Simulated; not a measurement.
A plane-wave DFT run (scalar-relativistic PAW potentials unless the input names others): input and command.

```yaml
crystal:
  lattice:
    - [0.0, 2.0431, 2.0941775]
    - [2.0431, 0.0, 2.0941775]
    - [2.0431, 2.0431, 0.0]
  atoms:
    - { symbol: Ag, position: [0.0, 0.0, 0.0] }
basis:
  ecutwfc: 420
kpoints:
  mp_grid: { grid: [20, 20, 20] }
hamiltonian:
  xc: pbesol
scf:
  occupations: { method: gaussian, width: 2.0 }
  max_iter: 80
output:
  forces: true
  eigenvalues: true
  stress: true
```

```bash
dft run input.yaml --threads 1 --pin off --max-ram 2560MiB --backend cpu --events-out ev --progress --plain --runs-dir out
```

Abridged log:
```
Basis set: ecut = 420 eV, 331 PW (Γ), exchange–correlation on 40×40×40 points (8 copies of the dense FFT grid, shifted against one another)
Bands: 16, of which v1, the nominal top of the filled ones, is band 10 counted from 1 (9 counted from 0)
Symmetry: 16 space group operations
k-points: 641 of 8000
SCF iter   1: F=—  HF=-7522.523415 eV  |F-HF|=—  |Δ(HF+E_count)|=         —  Δρ=1.51e-2  dr2=4.00e-2  ethr=1.77e-3  ⟨swp⟩=4.4  Hψ=45559  notcnv=0
SCF iter   2: F=—  HF=-7522.513016 eV  |F-HF|=—  |Δ(HF+E_count)|=   1.04e-2  Δρ=4.24e-3  dr2=3.27e-3  ethr=2.10e-4  ⟨swp⟩=1.0  Hψ=15434  notcnv=0
SCF iter   3: F=—  HF=-7522.512041 eV  |F-HF|=—  |Δ(HF+E_count)|=   9.75e-4  Δρ=1.32e-3  dr2=1.10e-4  ethr=1.72e-5  ⟨swp⟩=1.9  Hψ=12533  notcnv=0
SCF iter   4: F=—  HF=-7522.512034 eV  |F-HF|=—  |Δ(HF+E_count)|=   6.70e-6  Δρ=1.71e-4  dr2=2.44e-6  ethr=5.80e-7  ⟨swp⟩=2.7  Hψ=15877  notcnv=0
SCF iter   5: F=—  HF=-7522.512031 eV  |F-HF|=—  |Δ(HF+E_count)|=   2.81e-6  Δρ=1.41e-5  dr2=2.11e-8  ethr=1.29e-8  ⟨swp⟩=2.0  Hψ=15064  notcnv=0
SCF iter   6: F=-7522.512031 eV  HF=-7522.512031 eV  |F-HF|=2.19e-10  |Δ(HF+E_count)|=   1.36e-9  Δρ=1.59e-6  dr2=2.99e-10  ethr=1.11e-10  ⟨swp⟩=3.6  Hψ=35552  notcnv=0
SCF 1 converged in 6 iterations: F = -7522.512031 eV  dr2 = 2.99e-10
SCF converged after 6 iterations
Free energy (F): -7522.512031 eV
Harris-Foulkes:  -7522.512031 eV  (|F-HF|=2.19e-10)
Internal energy: -7521.877888 eV  (E = F + TS)
E sigma→0 (E₀):  -7522.194960 eV
Entropy (-TS):   -0.634143 eV (-634.143 meV/atom)
Fermi energy:    16.687791 eV
--- Forces (eV/Å), atoms counted from 1 ---
  atom   1  Ag     0.00000000     0.00000000     0.00000000
--- Stress (GPa, compression-positive) ---
       -3.056401       0.000000       0.000000
        0.000000      -3.056401       0.000000
        0.000000       0.000000      -3.877389
  P = ⅓ Tr σ = -3.3301 GPa (-33.301 kbar)
```

What should be changed?

The fault is a smearing of electronvolts (scf.occupations: {"method": "gaussian", "width": 0.15} → {"method": "gaussian", "width": 2.0}, the first being the value of the sound run). Setting it back cures it. The run converged all the same, with an energy at zero smearing 40.57 meV/atom above the reference's, pressure -3.33 GPa, largest force 0.000 eV/Å, no gap on the mesh, so convergence alone doesn't show that an input is right. A reference run from the same start on usual settings converged with pressure -4.99 GPa, largest force 0.000 eV/Å, no gap on the mesh.

The run took 4.1 s on 1 thread of AMD EPYC 9R14 (Zen 4) (shared host), peak memory 0.48 GiB.